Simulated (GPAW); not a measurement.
Wanted: an ASE script for a GPAW 26.7.0 run.

```yaml
Task: relaxation of cell and atoms
Functional: PBEsol
Potentials_or_basis: PAW data sets generated in the run's folder for this functional
Cutoff: 600 eV
Basis: pw
k_mesh: 6 × 6 × 2
Occupations: fermi-dirac, width 0.05 eV
Spin: no spin polarisation
Target_pressure: 30 GPa
Maxiter: 150
Optimizer: BFGS
Fmax: 0.02 eV/Å
Max_steps: 60
Target_pressure: 30 GPa
Convergence: density=1e-05 forces=0.0001
```

The system is Ge.

```
Ge
1.0
     4.05040    0.00000    0.00000
    -2.02520    3.50775    0.00000
     0.00000    0.00000   10.99336
Ge
4
Direct
  0.66667 0.33333 0.41485
  0.33333 0.66667 0.91485
  0.00000 0.00000 0.47745
  0.00000 0.00000 0.97745
```

This isn't the form of Ge at room conditions, which is diamond.

The input as run:

run.py

```python
from ase import Atoms
from ase.filters import FrechetCellFilter
from ase.io import write
from ase.optimize import BFGS
from ase.units import GPa
from gpaw import GPAW, PW, setup_paths

setup_paths.insert(0, '.')

atoms = Atoms(['Ge', 'Ge', 'Ge', 'Ge'],
              cell=[[4.0504045371, 0.0, 0.0],
                    [-2.0252022685, 3.5077532247, 0.0],
                    [0.0, 0.0, 10.993359]],
              scaled_positions=[[0.6666666667, 0.3333333333, 0.414848],
                                [0.3333333333, 0.6666666667, 0.914848],
                                [0.0, 0.0, 0.477452],
                                [0.0, 0.0, 0.977452]],
              pbc=True)

calc = GPAW(mode=PW(600),
            xc='PBEsol',
            kpts={'size': (6, 6, 2), 'gamma': True},
            occupations={'name': 'fermi-dirac', 'width': 0.05},
            nbands=18,
            convergence={'density': 1e-05, 'forces': 0.0001},
            maxiter=150,
            txt='gpaw.txt')
atoms.calc = calc
opt = BFGS(FrechetCellFilter(atoms, scalar_pressure=30 * GPa), trajectory='relax.traj', logfile='-')
done = opt.run(fmax=0.02, steps=60)
calc.write('gs.gpw')
write('result.traj', atoms)
print('Converged:', done)
print('Cell:', atoms.cell.cellpar().round(4))
print('Volume:', round(atoms.get_volume(), 4))
print(atoms.get_scaled_positions().round(5))
```

Potentials or basis: PAW data sets generated in the run's folder for this functional, pw.

The run is started by

```bash
$ gpaw-setup -f PBEsol Ge
$ OMP_NUM_THREADS=1 python run.py
```

Results of the run:

* Relaxed volume: 15.35 Å³/atom
* Relaxed cell: a = 3.477 Å, b = 3.477 Å, c = 5.863 Å, α = 90.00°, β = 90.00°, γ = 120.00°
* Space group after relaxing (to 0.05 Å): P6_3/mmc (No. 194)
* Energy change on relaxing (the enthalpy is what falls): -129.4 meV/atom
* Ionic steps: 23
* Pressure after relaxing: 30.0 GPa
* Largest force after relaxing: 0.007 eV/Å
* Band gap on the k mesh: none (metal or under the smearing width)

Caveat: the real-space grid changes only in steps as the cell moves; the volume moved by over 15 % at a fixed basis, so the end points are rough.

Run time: 5.1 min on 1 thread of Arm Neoverse V1, with other jobs on the host, peak memory 0.27 GiB.
